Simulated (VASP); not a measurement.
# CoO (Fm-3m) in VASP: a series of runs

One crystal, CoO, is run at these levels: PBEsol+U; tasks: single point.

Program: VASP 6.6.1. These are calculated values, not measurements. Logs are shortened: lines on timing, memory, paths and dates and some standing lists are left out, and cuts for length are marked.

## 1. Starting point

Symmetry: Fm-3m, No. 225, cubic system. The conventional cell has a = 4.263 Å, b = 4.263 Å, c = 4.263 Å, α = 90.00°, β = 90.00°, γ = 90.00°. Co (site symmetry m-3m) is surrounded by 6 O at 2.13 Å. Around O (site symmetry m-3m) lie 6 Co at 2.13 Å.

## 2. Single point, PBEsol+U, collinear spin, ferromagnetic start

Contents of INCAR:

```
ALGO = Normal
EDIFF = 1E-6
ENCUT = 450
GGA = PS
ISIF = 2
ISMEAR = 0
ISPIN = 2
LASPH = T
LCHARG = F
LDAU = T
LDAUJ = 0 0
LDAUL = 2 -1
LDAUPRINT = 1
LDAUTYPE = 2
LDAUU = 4 0
LMAXMIX = 4
LORBIT = 11
LREAL = F
LWAVE = F
MAGMOM = 3 3 0 0
NBANDS = 27
NELM = 150
PREC = Accurate
SIGMA = 0.05
```

Contents of KPOINTS:

```
k-points
0
Gamma
  13 13 7
```

Contents of POSCAR:

```
CoO
1.0
    0.0000000000      2.1315016600      2.1315016600
    2.1315016600      0.0000000000      2.1315016600
    4.2630033200      4.2630033200      0.0000000000
Co O
2 2
Direct
    0.0000000000      0.0000000000      0.0000000000
    0.0000000000      0.0000000000      0.5000000000
    0.5000000000      0.5000000000      0.2500000000
    0.5000000000      0.5000000000      0.7500000000
```

Potentials or basis: VASP PAW PBE potentials, release 64 (Co, O).

Command:

```
> cat potpaw_PBE.64/Co/POTCAR potpaw_PBE.64/O/POTCAR > POTCAR
> mpirun -np 1 vasp_std > vasp.out
```

OUTCAR:

```text
EDIFF = 1E-6
   ENCUT = 450
   GGA = PS
   ISIF = 2
   ISMEAR = 0
   ISPIN = 2
   LASPH = T
   LORBIT = 11
   LREAL = F
   NELM = 150
   PREC = Accurate

 ion  position               nearest neighbor table
   1  0.000  0.000  0.000-   4 2.13   3 2.13   4 2.13   3 2.13   4 2.13   3 2.13   2 3.01   2 3.01
                             2 3.01   2 3.01   2 3.01   2 3.01
   2  0.000  0.000  0.500-   3 2.13   3 2.13   4 2.13   3 2.13   4 2.13   4 2.13   1 3.01   1 3.01
                             1 3.01   1 3.01   1 3.01   1 3.01
   3  0.500  0.500  0.250-   1 2.13   1 2.13   2 2.13   1 2.13   2 2.13   2 2.13
   4  0.500  0.500  0.750-   2 2.13   1 2.13   2 2.13   1 2.13   2 2.13   1 2.13

  LATTYP: Found a trigonal (rhomboedric) cell.
 ALAT       =     5.2210914529
 COS(alpha) =     0.8333333333

  Lattice vectors:

 A1 = (   4.2630033200,   2.1315016600,  -2.1315016600)
 A2 = (   2.1315016600,   2.1315016600,  -4.2630033200)
 A3 = (   2.1315016600,   4.2630033200,  -2.1315016600)

Analysis of symmetry for initial positions (statically):
=====================================================================
 Subroutine PRICEL returns following result:

  LATTYP: Found a face centered cubic cell.
 ALAT       =     4.2630033200
[... 12 lines left out ...]
 Subroutine GETGRP returns: Found 12 space group operations
 (whereof 12 operations were pure point group operations)
 out of a pool of 12 trial point group operations.

The static configuration has the point symmetry D_3d.

Analysis of symmetry for dynamics (positions and initial velocities):
=====================================================================
 Subroutine PRICEL returns following result:

  LATTYP: Found a face centered cubic cell.
 ALAT       =     4.2630033200
[... 12 lines left out ...]
 Subroutine GETGRP returns: Found 12 space group operations
 (whereof 12 operations were pure point group operations)
 out of a pool of 12 trial point group operations.

The dynamic configuration has the point symmetry D_3d.

Analysis of structural, dynamic, and magnetic symmetry:
=====================================================================
 Subroutine PRICEL returns following result:

  LATTYP: Found a face centered cubic cell.
 ALAT       =     4.2630033200
[... 12 lines left out ...]
 Subroutine GETGRP returns: Found 12 space group operations
 (whereof 12 operations were pure point group operations)
 out of a pool of 12 trial point group operations.

The overall configuration has the point symmetry D_3d.

 Subroutine INISYM returns: Found 12 space group operations
 (whereof 12 operations are pure point group operations),
 and found     2 'primitive' translations

----------------------------------------------------------------------------------------

                                     Primitive cell

  volume of cell :      19.3681

  direct lattice vectors                    reciprocal lattice vectors
     0.000000000  2.131501660  2.131501660    -0.234576407  0.234576407  0.234576407
     2.131501660  0.000000000  2.131501660     0.234576407 -0.234576407  0.234576407
     2.131501660  2.131501660  0.000000000     0.234576407  0.234576407 -0.234576407

  length of vectors
     3.014398556  3.014398556  3.014398556     0.406298254  0.406298254  0.406298254

  position of ions in fractional coordinates (direct lattice)
     0.000000000  0.000000000  0.000000000
     0.500000000  0.500000000  0.500000000

  ion indices of the primitive-cell ions
[... 156 lines left out ...]
  0.0002  0.0001  0.1331  0.0001 -0.0000
 -0.0001  0.0001  0.0001  0.6542  0.0002
  0.0000 -0.0002 -0.0000  0.0002  0.1331

 occupancies and eigenvectors

  o =  0.1331  v =  0.0000  0.0000  0.0000  0.0000  0.0000 -0.0004 -0.0002  0.9966 -0.0002  0.0818      0.0000  0.0000  0.0000  0.0000  0.0000  0.0000  0.0000  0.0000  0.0000  0.0000
  o =  0.1331  v =  0.0000  0.0000  0.0000  0.0000  0.0000  0.0000  0.0004 -0.0818 -0.0003  0.9966      0.0000  0.0000  0.0000  0.0000  0.0000  0.0000  0.0000  0.0000  0.0000  0.0000
  o =  0.6540  v =  0.0000  0.0000  0.0000  0.0000  0.0000  0.7865  0.5831  0.0005  0.2034 -0.0001      0.0000  0.0000  0.0000  0.0000  0.0000  0.0000  0.0000  0.0000  0.0000  0.0000
  o =  0.6540  v =  0.0000  0.0000  0.0000  0.0000  0.0000 -0.2192  0.5715 -0.0001 -0.7907 -0.0005      0.0000  0.0000  0.0000  0.0000  0.0000  0.0000  0.0000  0.0000  0.0000  0.0000
  o =  0.6544  v =  0.0000  0.0000  0.0000  0.0000  0.0000 -0.5774  0.5774  0.0000  0.5774  0.0000      0.0000  0.0000  0.0000  0.0000  0.0000  0.0000  0.0000  0.0000  0.0000  0.0000
  o =  0.9694  v =  0.5774 -0.5774  0.0000 -0.5774 -0.0000  0.0000  0.0000  0.0000  0.0000  0.0000      0.0000  0.0000  0.0000  0.0000  0.0000  0.0000  0.0000  0.0000  0.0000  0.0000
  o =  0.9696  v =  0.8057  0.2881  0.0010  0.5175  0.0002  0.0000  0.0000  0.0000  0.0000  0.0000      0.0000  0.0000  0.0000  0.0000  0.0000  0.0000  0.0000  0.0000  0.0000  0.0000
  o =  0.9696  v = -0.1324 -0.7640 -0.0002  0.6315  0.0010  0.0000  0.0000  0.0000  0.0000  0.0000      0.0000  0.0000  0.0000  0.0000  0.0000  0.0000  0.0000  0.0000  0.0000  0.0000
  o =  1.0148  v =  0.0000  0.0007  0.0000 -0.0007  1.0000  0.0000  0.0000  0.0000  0.0000  0.0000      0.0000  0.0000  0.0000  0.0000  0.0000  0.0000  0.0000  0.0000  0.0000  0.0000
  o =  1.0148  v =  0.0008  0.0004 -1.0000  0.0004  0.0000  0.0000  0.0000  0.0000  0.0000  0.0000      0.0000  0.0000  0.0000  0.0000  0.0000  0.0000  0.0000  0.0000  0.0000  0.0000

atom =   2  type =  1  l = 2

 onsite density matrix

spin component  1

  0.9695  0.0001 -0.0000  0.0001 -0.0000
  0.0001  0.9695 -0.0000 -0.0001  0.0000
 -0.0000 -0.0000  1.0148 -0.0000 -0.0000
  0.0001 -0.0001 -0.0000  0.9695 -0.0000
 -0.0000  0.0000 -0.0000 -0.0000  1.0148

spin component  2

  0.6542 -0.0001  0.0002 -0.0001  0.0000
 -0.0001  0.6542  0.0001  0.0001 -0.0002
  0.0002  0.0001  0.1331  0.0001 -0.0000
 -0.0001  0.0001  0.0001  0.6542  0.0002
  0.0000 -0.0002 -0.0000  0.0002  0.1331

 occupancies and eigenvectors

  o =  0.1331  v =  0.0000  0.0000  0.0000  0.0000  0.0000 -0.0000  0.0003  0.0185 -0.0003  0.9998      0.0000  0.0000  0.0000  0.0000  0.0000  0.0000  0.0000  0.0000  0.0000  0.0000
  o =  0.1331  v =  0.0000  0.0000  0.0000  0.0000  0.0000  0.0004  0.0002 -0.9998  0.0002  0.0185      0.0000  0.0000  0.0000  0.0000  0.0000  0.0000  0.0000  0.0000  0.0000  0.0000
  o =  0.6540  v =  0.0000  0.0000  0.0000  0.0000  0.0000 -0.1257  0.6358 -0.0001 -0.7615 -0.0005      0.0000  0.0000  0.0000  0.0000  0.0000  0.0000  0.0000  0.0000  0.0000  0.0000
  o =  0.6540  v =  0.0000  0.0000  0.0000  0.0000  0.0000  0.8068  0.5123  0.0005  0.2945 -0.0001      0.0000  0.0000  0.0000  0.0000  0.0000  0.0000  0.0000  0.0000  0.0000  0.0000
  o =  0.6544  v =  0.0000  0.0000  0.0000  0.0000  0.0000 -0.5774  0.5774 -0.0000  0.5774 -0.0000      0.0000  0.0000  0.0000  0.0000  0.0000  0.0000  0.0000  0.0000  0.0000  0.0000
  o =  0.9694  v =  0.5774 -0.5774  0.0000 -0.5774 -0.0000  0.0000  0.0000  0.0000  0.0000  0.0000      0.0000  0.0000  0.0000  0.0000  0.0000  0.0000  0.0000  0.0000  0.0000  0.0000
  o =  0.9696  v =  0.8132  0.3430  0.0010  0.4702  0.0001  0.0000  0.0000  0.0000  0.0000  0.0000      0.0000  0.0000  0.0000  0.0000  0.0000  0.0000  0.0000  0.0000  0.0000  0.0000
  o =  0.9696  v = -0.0734 -0.7410 -0.0001  0.6675  0.0010  0.0000  0.0000  0.0000  0.0000  0.0000      0.0000  0.0000  0.0000  0.0000  0.0000  0.0000  0.0000  0.0000  0.0000  0.0000
  o =  1.0148  v =  0.0000  0.0007 -0.0000 -0.0007  1.0000  0.0000  0.0000  0.0000  0.0000  0.0000      0.0000  0.0000  0.0000  0.0000  0.0000  0.0000  0.0000  0.0000  0.0000  0.0000
  o =  1.0148  v =  0.0008  0.0004 -1.0000  0.0004 -0.0000  0.0000  0.0000  0.0000  0.0000  0.0000      0.0000  0.0000  0.0000  0.0000  0.0000  0.0000  0.0000  0.0000  0.0000  0.0000

 number of electron      30.0000006 magnetization       5.9998521

 Free energy of the ion-electron system (eV)
  ---------------------------------------------------
  ext. energy  EPLUGINS =         0.00000000
  ---------------------------------------------------
  free energy    TOTEN  =       -23.66228385 eV

  energy without entropy =      -23.65129480  energy(sigma->0) =      -23.65678933

 E-fermi :   7.1683     XC(G=0): -12.6278

 val. band max:        7.1682805926   @ k =   0.4615   0.2308   0.0000
 cond. band min:       7.1685731018   @ k =   0.3077   0.2308   0.0000
 fundamental gap:      0.0002925092
 Fermi energy:         7.1683399545

 spin component 1

 k-point     1 :       0.0000    0.0000    0.0000
  band No.  band energies     occupation
      1     -12.2234      1.00000
      2     -10.9357      1.00000
      3      -0.7463      1.00000
      4       0.4719      1.00000
      5       0.4719      1.00000
      6       2.2403      1.00000
[... 1433 lines left out ...]
     26      23.3914      0.00000
     27      24.9683      0.00000

 [... further k-points ...]
[... 5 lines left out ...]
  --------------------------------------------------------------------------------------
  -------------------------------------------------------------------------------------
  Total       -3.1145684     -3.1145684     -3.1145684     -0.0142492      0.0142492      0.0142492
  in kB     -128.8224145   -128.8224145   -128.8224145     -0.5893666      0.5893666      0.5893666
  external PRESSURE =    -128.8224145 kB  Pullay stress =       0.0000000 kB

 VOLUME and BASIS-vectors are now :
 -----------------------------------------------------------------------------
  energy-cutoff  :      450.00
  volume of cell :       38.74
      direct lattice vectors                 reciprocal lattice vectors
     0.000000000  2.131501660  2.131501660    -0.234576407  0.234576407  0.234576407
     2.131501660  0.000000000  2.131501660     0.234576407 -0.234576407  0.234576407
     4.263003320  4.263003320  0.000000000     0.117288203  0.117288203 -0.117288203

 POSITION                                       TOTAL-FORCE (eV/Angst)
 -----------------------------------------------------------------------------------
      0.00000      0.00000      0.00000        -0.000000     -0.000000      0.000000
      2.13150      2.13150      0.00000        -0.000000      0.000000      0.000000
      2.13150      2.13150      2.13150        -0.000000     -0.000000      0.000000
      4.26300      4.26300      2.13150         0.000000      0.000000     -0.000000
 -----------------------------------------------------------------------------------
    total drift:                                0.000000     -0.000000     -0.000000

  FREE ENERGIE OF THE ION-ELECTRON SYSTEM (eV)
  ---------------------------------------------------
  free  energy   TOTEN  =       -23.6622838533 eV

  energy  without entropy=      -23.6512947996  energy(sigma->0) =      -23.65678933

 total charge

# of ion       s       p       d       tot
------------------------------------------
    1        0.300   0.366   7.142   7.809
    2        0.300   0.366   7.142   7.809
    3        1.556   3.428   0.000   4.984
    4        1.556   3.428   0.000   4.984
--------------------------------------------------
tot          3.713   7.589  14.284  25.586

 magnetization (x)

# of ion       s       p       d       tot
------------------------------------------
    1        0.020   0.018   2.708   2.746
    2        0.020   0.018   2.708   2.746
    3        0.023   0.226   0.000   0.248
    4        0.023   0.226   0.000   0.248
--------------------------------------------------
tot          0.086   0.486   5.416   5.988
```

It took 4.3 min on 1 thread of Intel Xeon 6975P-C (Granite Rapids), shared host; peak memory 0.48 GiB.

Results:

```yaml
Free_energy: -23.6623 eV
Band_gap_on_the_k_mesh: none (metal or under the smearing width)
Net_moment: 6.00 μB per cell
Site_moments: Co +2.75; O +0.25 μB
Valence_electrons_inside_the_program's_atomic_spheres: Co 7.81; O 4.98
```

Levels at points of the mesh, in eV from the Fermi level:
Spin up:
| k point | band 15 | band 16 | band 17 | band 18 | band 19 | band 20 | band 21 | band 22 |
| --- | --- | --- | --- | --- | --- | --- | --- | --- |
| (0.00, 0.00, 0.00) | -2.37 | -2.37 | -0.24 | -0.24 | 1.52 | 5.51 | 9.84 | 13.81 |
Spin down:
```
           k point  band 8  band 9  band 10  band 11  band 12  band 13  band 14  band 15  band 16  band 17
(0.00, 0.00, 0.00)   -1.87   -1.15    -1.15    -1.15    -0.10    -0.10     0.20     1.90     1.90     2.04
```

Eigenvalues of the final occupation matrices:
```csv
site,spin,trace,eigenvalues
site 1 d,1,4.94,0.97 0.97 0.97 1.01 1.01
site 1 d,2,2.23,0.13 0.13 0.65 0.65 0.65
site 2 d,1,4.94,0.97 0.97 0.97 1.01 1.01
site 2 d,2,2.23,0.13 0.13 0.65 0.65 0.65
```

Caveat: the cutoff is under 1.25 times the usual one of these potentials, so pressure, stress and relaxed cells hold a basis-set (Pulay) error; the PAW data sets were made with another functional, which shifts forces and pressure a little.

(Continued in part 2 of 2.)
